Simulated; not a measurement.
## Calculated with an electronic-structure code: TePd, vacancy hop by nudged elastic band

Input:

```yaml
crystal:
  lattice:
    - [4.209234, 7.2906, 0.0]
    - [-4.209234, 7.2906, 0.0]
    - [0.0, 0.0, 5.749948]
  atoms:
    - { symbol: Pd, position: [-0.00472583, -7.182e-05, 0.00223723] }
    - { symbol: Pd, position: [-0.00073817, 0.00237207, 0.50104128] }
    - { symbol: Te, position: [0.1712861, 0.16167338, 0.24818245] }
    - { symbol: Te, position: [0.33686185, 0.32950799, 0.74661644] }
    - { symbol: Pd, position: [-0.00502148, 0.50384058, 0.00669192] }
    - { symbol: Pd, position: [-0.00316841, 0.50177353, 0.50457109] }
    - { symbol: Te, position: [0.16418284, 0.66509826, 0.25070366] }
    - { symbol: Te, position: [0.32853978, 0.83350499, 0.74491033] }
    - { symbol: Pd, position: [0.50020757, 0.00184364, -0.00777671] }
    - { symbol: Pd, position: [0.5004125, 0.00357872, 0.49663736] }
    - { symbol: Te, position: [0.66703379, 0.16591391, 0.24952466] }
    - { symbol: Pd, position: [0.49977537, 0.49697515, -0.00525475] }
    - { symbol: Pd, position: [0.50122487, 0.49722042, 0.50154924] }
    - { symbol: Te, position: [0.66856479, 0.66582456, 0.24696816] }
    - { symbol: Te, position: [0.83546143, 0.83468422, 0.75405853] }
kpoints:
  mp_grid: { grid: [2, 2, 3] }
magnetization:
  spin_polarized: false
scf:
  occupations: { method: cold, width: 0.15 }
hamiltonian:
  pseudopotentials: { kind: paw }
  xc: pbe
basis:
  ecutwfc: 420
neb:
  images: 3
  relax_end_points: true
  climbing: true
  f_tol: 0.05
  max_iterations: 40
  order_check: false
  final_atoms:
    - { symbol: Pd, position: [-0.00472583, -7.182e-05, 0.00223723] }
    - { symbol: Pd, position: [-0.00073817, 0.00237207, 0.50104128] }
    - { symbol: Te, position: [0.1712861, 0.16167338, 0.24818245] }
    - { symbol: Te, position: [0.33686185, 0.32950799, 0.74661644] }
    - { symbol: Pd, position: [-0.00502148, 0.50384058, 0.00669192] }
    - { symbol: Pd, position: [-0.00316841, 0.50177353, 0.50457109] }
    - { symbol: Te, position: [0.16418284, 0.66509826, 0.25070366] }
    - { symbol: Te, position: [0.82987763, 0.33726979, 0.75442514] }
    - { symbol: Pd, position: [0.50020757, 0.00184364, -0.00777671] }
    - { symbol: Pd, position: [0.5004125, 0.00357872, 0.49663736] }
    - { symbol: Te, position: [0.66703379, 0.16591391, 0.24952466] }
    - { symbol: Pd, position: [0.49977537, 0.49697515, -0.00525475] }
    - { symbol: Pd, position: [0.50122487, 0.49722042, 0.50154924] }
    - { symbol: Te, position: [0.66856479, 0.66582456, 0.24696816] }
    - { symbol: Te, position: [0.83546143, 0.83468422, 0.75405853] }
```

Run with:

```bash
dft run input.yaml --threads 4 --pin off --max-ram 8192MiB --backend cpu --events-out ev --progress --plain --runs-dir out
```

Origin of the cell: a database entry, scaled a little.

The cell is 2×2×1 cells of TePd with one Te taken out; atom 8 (Te) hops into the empty site, 4.20 Å away before the end points are relaxed. All atoms were shaken by about 0.02 Å first.

Output (shortened):

```
SCF iter   1: F=—  HF=-104646.650732 eV  Δρ=3.41e-3  dr2=2.70e-2  defer=51
SCF iter   2: F=—  HF=-104646.651801 eV  S|Δr|=    0.00e0  Δρ=1.09e-3  dr2=4.49e-3  defer=51
SCF iter   3: F=—  HF=-104646.651206 eV  S|Δr|=    0.00e0  Δρ=4.25e-4  dr2=8.22e-4  defer=51
[… 2 lines left out …]
SCF iter   6: F=—  HF=-104646.650552 eV  S|Δr|=    0.00e0  Δρ=1.48e-5  dr2=1.32e-6  defer=51
SCF iter   7: F=—  HF=-104646.650552 eV  S|Δr|=    0.00e0  Δρ=5.37e-6  dr2=1.70e-7  defer=51
SCF iter   8: F=-104646.650552 eV  HF=-104646.650552 eV  S|Δr|=    0.00e0  Δρ=1.51e-6  dr2=1.31e-8
NEB iter   1: max|band force component| = 3.150e1 eV/Å  barrier→ = 11.6795 eV  barrier← = 11.6795 eV  Δτ_max = 0.2000 Å  (46 SCF iters)
NEB iter   2: max|band force component| = 1.033e1 eV/Å  barrier→ = 4.4328 eV  barrier← = 4.4328 eV  Δτ_max = 0.1946 Å  (27 SCF iters)
NEB iter   3: max|band force component| = 6.334e0 eV/Å  barrier→ = 2.8570 eV  barrier← = 2.8570 eV  Δτ_max = 0.1949 Å  (25 SCF iters)
NEB iter   4: max|band force component| = 2.489e0 eV/Å  barrier→ = 2.0363 eV  barrier← = 2.0363 eV  Δτ_max = 0.1962 Å  (26 SCF iters)
NEB iter   5: max|band force component| = 1.630e0 eV/Å  barrier→ = 1.8356 eV  barrier← = 1.8356 eV  Δτ_max = 0.1643 Å  (26 SCF iters)
NEB iter   6: max|band force component| = 1.041e0 eV/Å  barrier→ = 1.7205 eV  barrier← = 1.7205 eV  Δτ_max = 0.0460 Å  (25 SCF iters)
NEB iter   7: max|band force component| = 7.048e-1 eV/Å  barrier→ = 1.6732 eV  barrier← = 1.6731 eV  Δτ_max = 0.0579 Å  (23 SCF iters)
NEB iter   8: max|band force component| = 2.226e-1 eV/Å  barrier→ = 1.6383 eV  barrier← = 1.6383 eV  CI = image 2  Δτ_max = 0.1973 Å  (22 SCF iters)
NEB iter   9: max|band force component| = 1.705e-1 eV/Å  barrier→ = 1.6169 eV  barrier← = 1.6169 eV  CI = image 2  Δτ_max = 0.1980 Å  (22 SCF iters)
NEB iter  10: max|band force component| = 4.832e-2 eV/Å  barrier→ = 1.6231 eV  barrier← = 1.6231 eV  CI = image 2  Δτ_max = 0.0000 Å  (23 SCF iters)
--- NEB band (5 images, 10 band iterations, 265 SCF iterations, 52 more in tests of the images' electronic states and relaxations of end points) ---
  forward barrier  = 1.623093 eV
  backward barrier = 1.623092 eV
  lagrangian_above_aufbau_ev (what the smearing adds, to first order; not taken off the barriers): saddle image -0.018076 eV, end points -0.012762 and -0.012764 eV
  climbing image's point = of an order that was not read
  energies are F+E_penalty+E_count in eV, relative to image 0
  image     s (Å)  Δ vs image 0  max|band force component| (eV/Å)
      0    0.0000      0.000000                                 —
      1    1.1936      1.143419                          1.553e-2
  *   2    2.3873      1.623093                          4.832e-2
      3    3.5818      1.122474                          1.134e-2
      4    4.7764      0.000001                                 —
```

The converged band:

```csv
image,path over all atoms (Å),ΔF (eV),Te x,y,z (Å)
0,0.00,0.000,-2.10,8.50,4.31
1,1.19,1.143,-1.17,8.77,4.31
2,2.39,1.623,0.01,9.05,4.31
3,3.58,1.122,1.18,8.76,4.31
4,4.78,0.000,2.11,8.50,4.31
```

Relaxed start, forces in eV/Å:

```xyz
15
Lattice="4.209 7.291 0.000 -4.209 7.291 0.000 0.000 0.000 5.750" Properties=species:S:1:pos:R:3:forces:R:3 pbc="T T T" image=0
Pd    0.068   -0.040    0.002    0.001   -0.002    0.003
Pd    0.067   -0.039    2.866    0.002   -0.002   -0.003
Te   -0.072    2.386    1.435    0.000    0.001   -0.001
Te   -0.003    4.853    4.309    0.001    0.000    0.000
Pd   -2.110    3.715    0.002    0.001    0.001    0.002
Pd   -2.110    3.714    2.866    0.001    0.003   -0.003
Te   -2.105    6.069    1.434    0.000    0.003    0.000
Te   -2.102    8.502    4.309    0.000    0.001   -0.001
Pd    2.102    3.642    0.000    0.001    0.000    0.002
Pd    2.102    3.643    2.866    0.002   -0.001    0.000
Te    2.106    6.154    1.434    0.000   -0.005   -0.001
Pd   -0.065    7.245    0.002   -0.003    0.000    0.003
Pd   -0.064    7.246    2.866   -0.004   -0.001   -0.003
Te    0.067    9.674    1.434    0.000    0.002    0.000
Te   -0.003   12.148    4.308    0.000    0.000    0.002
```

Highest image (2), forces in eV/Å:

```xyz
15
Lattice="4.209 7.291 0.000 -4.209 7.291 0.000 0.000 0.000 5.750" Properties=species:S:1:pos:R:3:forces:R:3 pbc="T T T" image=2
Pd    0.003    0.117    0.028   -0.003    0.005    0.025
Pd    0.004    0.117    2.844   -0.003    0.005   -0.025
Te   -0.002    2.442    1.436    0.003   -0.016    0.000
Te   -0.004    4.564    4.311    0.003   -0.043    0.003
Pd   -2.251    3.686    0.007    0.003   -0.004   -0.011
Pd   -2.253    3.685    2.863    0.002   -0.002    0.013
Te   -2.200    6.083    1.436    0.033    0.009    0.001
Te    0.006    9.054    4.311    0.009    0.048   -0.026
Pd    2.242    3.695    0.008    0.001   -0.006   -0.003
Pd    2.243    3.693    2.864    0.002   -0.004    0.003
Te    2.199    6.092    1.437   -0.014    0.001    0.001
Pd    0.000    6.808    0.008   -0.008   -0.017    0.013
Pd   -0.001    6.807    2.865   -0.007   -0.015   -0.015
Te   -0.006    9.629    1.432   -0.013    0.018    0.024
Te   -0.002   12.457    4.311   -0.008    0.021   -0.002
```

Relaxed end, forces in eV/Å:

```xyz
15
Lattice="4.209 7.291 0.000 -4.209 7.291 0.000 0.000 0.000 5.750" Properties=species:S:1:pos:R:3:forces:R:3 pbc="T T T" image=4
Pd   -0.063   -0.042    0.005   -0.003    0.000    0.002
Pd   -0.064   -0.042    2.869    0.000    0.001   -0.002
Te    0.067    2.387    1.438    0.000   -0.001   -0.001
Te   -0.005    4.859    4.314   -0.001   -0.001   -0.003
Pd   -2.110    3.642    0.005    0.004    0.001   -0.003
Pd   -2.109    3.643    2.871    0.001    0.000    0.002
Te   -2.103    6.154    1.437   -0.004    0.000    0.001
Te    2.106    8.504    4.312    0.000    0.001    0.001
Pd    2.100    3.719    0.005   -0.001    0.002    0.002
Pd    2.100    3.720    2.869   -0.001    0.001   -0.001
Te    2.105    6.074    1.438   -0.001   -0.001   -0.002
Pd    0.066    7.253    0.005    0.002   -0.002    0.001
Pd    0.067    7.253    2.869    0.001   -0.003    0.000
Te   -0.075    9.678    1.436    0.001    0.003    0.003
Te   -0.003   12.147    4.313    0.002    0.000   -0.001
```

Barrier of this path: 1.62 eV forwards, 1.62 eV backwards, after 10 band iterations.

Caveats: no spin-orbit coupling, though heavy elements are present; the k mesh is coarse if the cell is a metal; a small cell with a neutral vacancy and no spin, whose shape can make like sites unlike; the cell is held at a rescaled volume, and strain moves barriers; the hop was drawn among near neighbours and need not be the easiest path; few images and a loose tolerance, and neither the top nor the ends were tested for their order.

It ran for 8 min on 4 threads of Arm Neoverse V2 (shared host), peak memory 2.3 GiB, from the program's own first density.
